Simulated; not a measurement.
# NbRu (Pm-3m): a single-point run

The task is a single-point run on NbRu (Pm-3m). The structure is shown as the input types it.

Program: an electronic-structure code. Level of theory: DFT r2SCAN, scalar-relativistic, plane waves, PAW. These are calculated values, not measurements.

1 further run of the same task is left out (it didn't finish).

## Step 1: The starting structure

Symmetry: Pm-3m, No. 221, cubic system. Conventional cell: a = 3.159 Å, b = 3.159 Å, c = 3.159 Å, α = 90.00°, β = 90.00°, γ = 90.00°. Nb (site symmetry m-3m) is surrounded by 8 Ru at 2.74 Å. Ru (site symmetry m-3m) is surrounded by 8 Nb at 2.74 Å.

Structure file:

```cif
data_structure
_symmetry_space_group_name_H-M 'P 1'
_symmetry_Int_Tables_number 1
_cell_length_a 3.1593
_cell_length_b 3.1593
_cell_length_c 3.1593
_cell_angle_alpha 90.000
_cell_angle_beta 90.000
_cell_angle_gamma 90.000
_cell_volume 31.53
loop_
_atom_site_label
_atom_site_type_symbol
_atom_site_fract_x
_atom_site_fract_y
_atom_site_fract_z
_atom_site_occupancy
Nb1 Nb 0.00000 0.00000 0.00000 1
Ru1 Ru 0.50000 0.50000 0.50000 1
```

## Step 2: The calculation

input.yaml

```yaml
crystal:
  lattice:
    - [3.1593038135, 0.0, 0.0]
    - [0.0, 3.1593038135, 0.0]
    - [0.0, 0.0, 3.1593038135]
  atoms:
    - { symbol: Nb, position: [0.0, 0.0, 0.0] }
    - { symbol: Ru, position: [0.5, 0.5, 0.5] }
basis:
  ecutwfc: 500
  ecutrho_ratio: 1
kpoints:
  mp_grid: { grid: [10, 10, 10] }
hamiltonian:
  xc: r2scan
scf:
  occupations: { method: gaussian, width: 0.05 }
  max_iter: 50
output:
  forces: true
  stress: true
```

Command:

```bash
> dft run input.yaml --threads 4 --pin off --max-ram 7168MiB --backend cpu --events-out ev --progress --plain --runs-dir out
```

Q: Will this input give a usable result? If not, why, and what should change?

The program finished normally, with warnings (cutoff below recommended). Its log warns: «basis.ecutrho_ratio = 1 (ecutrho = 500 eV) is below the records' recommended 2000 eV»

The suspect setting: basis.ecutrho_ratio is 1. The grid or cutoff for the density and potential is too coarse for the wavefunction basis: a density holds Fourier components up to twice the waves' wavevector.

To check: set basis.ecutrho_ratio to 4.

Of two timed runs behind this (inputs of 2 atoms), the shorter took 0.67 s of wall time and the longer 0.82 s, on 4 threads of Intel Xeon 6975P-C (Granite Rapids). Among them: r2SCAN single point, 0.67 s. The hosts were shared with other jobs. The program was a development build.
